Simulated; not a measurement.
## Nb2O5 under changes of volume

One of the cells (11.901 Å³/atom); the others are scaled copies at fixed shape and fractional positions:

```xyz
7
Lattice="3.0911 -2.6263 0.0000 3.0911 2.6263 0.0000 -2.8002 0.0000 5.1307" Properties=species:S:1:pos:R:3 pbc="T T T"
Nb    0.3465    0.2069    1.5139
Nb    3.0355    0.2069    3.6169
O     2.5758    1.1251    1.8149
O     4.9876    0.3203    0.1850
O    -1.6056    0.3203    4.9458
O     0.8062    1.1251    3.3158
O     1.6910   -1.1406    2.5654
```

The cell comes from a database or a generator and needn't be the stable form of this composition.

| Item | Value |
| --- | --- |
| Program | unnamed code |
| Functional | PBEsol |
| Potentials or basis | all-electron LAPW, scalar-relativistic |
| Cutoff | 432 eV (chosen from the basis error) |
| Basis error allowed | 0.001 eV/atom |
| k mesh | 7 × 7 × 5 |
| Occupations | fermi-dirac, width 0.05 eV |
| Spin | no spin polarisation |

```tsv
volume (Å³/atom)	energy over the lowest point (meV/atom)	pressure (GPa)	gap on the mesh (eV)	largest force (eV/Å)
11.187	0.00	2.2	1.98	0.253
11.425	0.61	-2.9	1.95	0.180
11.663	8.46	-7.5	1.92	0.548
11.901	?	?	?	?
12.139	42.85	-15.3	1.86	1.208
12.377	68.09	-18.6	1.83	1.501
12.615	97.94	-21.5	1.80	1.773
```

Problem. What does the run at 11.901 Å³/atom give?

Solution. Energy over the lowest point 22.77 meV/atom; pressure -11.6 GPa; gap on the mesh 1.89 eV; largest force 0.891 eV/Å.

Worked out: A Birch-Murnaghan fit of order 3 (a polynomial in V^(-2/3)) to the other rows has its minimum at 11.29 Å³/atom with B0 = V·E''(V) = 246 GPa and B' = 4.4 at fixed shape and positions, which overstates the stiffness. It gives 22.77 meV/atom at 11.901 Å³/atom, against the run's 22.77, and -dE/dV = -11.6 GPa, against -11.6. A straight line through the other rows of the gap, of slope -1.5 eV per unit of ln V, gives 1.89 eV, against the run's 1.89.

Energies are extrapolated to zero smearing.

Caveats: an odd mesh through Γ misses points on the zone boundary, where band edges often lie; forces of over 1 eV/Å show positions far from the minimum, so gaps and moduli don't describe the material at rest (some runs). Spin-orbit coupling on Nb is left out.

Time and hardware: 7 timed runs behind this (PBEsol single point; inputs of 7 atoms) took 76 to 86 s of wall time each (median 78 s), on 4 threads of Intel Xeon Platinum 8375C (Ice Lake). Launch command: `dft run input.yaml --threads 4 --pin off --max-ram 12288MiB --backend cpu --events-out ev --progress --plain --runs-dir out`. The hosts were shared, so the times are rough. The program was a development build.
